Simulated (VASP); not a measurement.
The system is YHg.

```
Hg Y
1.0
     3.68000    0.00000    0.00000
     0.00000    3.68000    0.00000
     0.00000    0.00000    3.68000
Hg Y
1 1
Direct
  0.00000 0.00000 0.00000
  0.50000 0.50000 0.50000
```

```yaml
Program: VASP 6.6.1
Task: relaxation of cell and atoms
Functional: RPBE
Potentials_or_basis: VASP PAW PBE potentials, release 64 (Hg, Y_sv)
Cutoff: 600 eV
k_mesh: 7 × 7 × 7
Occupations: fermi-dirac, width 0.05 eV
Spin: no spin polarisation
```

At the start: pressure 4.9 GPa; volume 24.92 Å³/atom.

**Question.** How do energy, volume and symmetry change on relaxing?

**Answer.** Over 3 steps the energy falls by 26.0 meV/atom and the volume is 26.73 Å³/atom (+7.3 %); space group Pm-3m (No. 221, to 0.05 Å).

The path:
```
step  energy change (eV)  largest force (eV/Å)  pressure (GPa)  volume (Å³)
   1              0.0000                0.0000            4.93        49.84
   2             -0.0375                0.0000           -2.12        55.57
   3             -0.0521                0.0000            0.00        53.45
```

Final structure:
```cif
data_structure
_symmetry_space_group_name_H-M 'P 1'
_symmetry_Int_Tables_number 1
_cell_length_a 3.7669
_cell_length_b 3.7669
_cell_length_c 3.7669
_cell_angle_alpha 90.000
_cell_angle_beta 90.000
_cell_angle_gamma 90.000
_cell_volume 53.45
loop_
_atom_site_label
_atom_site_type_symbol
_atom_site_fract_x
_atom_site_fract_y
_atom_site_fract_z
_atom_site_occupancy
Hg1 Hg 0.00000 0.00000 0.00000 1
Y1 Y 0.50000 0.50000 0.50000 1
```

Caveat: the PAW data sets were made with another functional, which shifts forces and pressure a little.

Timing: the RPBE cell relaxation behind this (2 atoms in its input) took 33 s of wall time on one MPI rank of AMD EPYC 9R45 (Zen 5). Launch command: `mpirun -np 1 vasp_std > vasp.out`. The host was shared, so the time is rough.
